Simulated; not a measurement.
# Calculated ⁴³Ca NMR of the central transition for Ca₂HN

Cell: a Materials Project structure (computed, not necessarily an observed phase).

Space group Fd-3m:1 (No. 227); a = 10.0882 Å.

```
site  Wyckoff  site symmetry       x       y       z
  Ca      32e            .3m  0.6130  0.8870  0.1130
   H      16c           .-3m  0.6250  0.6250  0.1250
   N      16d           .-3m  0.1250  0.1250  0.6250
```

One atom of each set is listed; the run and its k-mesh use a cell of 16 atoms with edges of 7.13, 7.13, 7.13 Å.

Level of theory: DFT, r2SCAN, plane waves and PAW (field gradients read without the response of the frozen cores, which leaves them typically 4 to 6 % off), scalar-relativistic, 500 eV cutoff, Γ-centred 5×5×5 k-points, Fermi–Dirac smearing 0.05 eV.

⁴³Ca has I = 7/2 and Q = -40.80 mb (Pyykkö 2018); at 11.7 T its Larmor frequency is ν₀ = 33.6 MHz. Only the quadrupole interaction is simulated: positions count from each site's isotropic chemical shift, and J coupling is left out, as are shift anisotropy and dipolar coupling, which fast spinning averages.

Simulated pattern of one Ca site (fast magic-angle spinning, Gaussian broadening 0.03 kHz):

```
offset (kHz)  height
      -1.484       0
      -1.425       4
      -1.367       6
      -1.308       6
      -1.250       7
      -1.191       7
      -1.133       7
      -1.074       7
      -1.015       8
      -0.957       8
      -0.898      84
      -0.840      74
      -0.781      54
      -0.723      48
      -0.664      45
      -0.606      44
      -0.547      44
      -0.489      46
      -0.430      48
      -0.371      54
      -0.313      65
      -0.254     100
      -0.196      90
      -0.137       0
```

(1) Which |C_Q| and η does the pattern imply?

Results:

(1) The pattern spans 1.23 kHz before broadening and its centre of gravity is at -0.574 kHz, which fixes P_Q; the places of the horns and steps fix η. That gives P_Q = 2.75 MHz, |C_Q| = 2.75 MHz and η = 0.00. The sign of C_Q can't be read from the pattern.

An axis of threefold or higher order runs through Ca, so V_zz lies along it and η is zero.

Run time: the run behind this (16 atoms in its input) took 19 s of wall time on one thread of Intel Xeon 6975P-C (Granite Rapids), with a peak memory of 1.2 GiB. The command was `dft run input.yaml --threads 1 --pin off --max-ram 3072MiB --backend cpu --events-out ev --progress --plain --runs-dir out`. The host was shared, so the time is rough. The program was a development build.
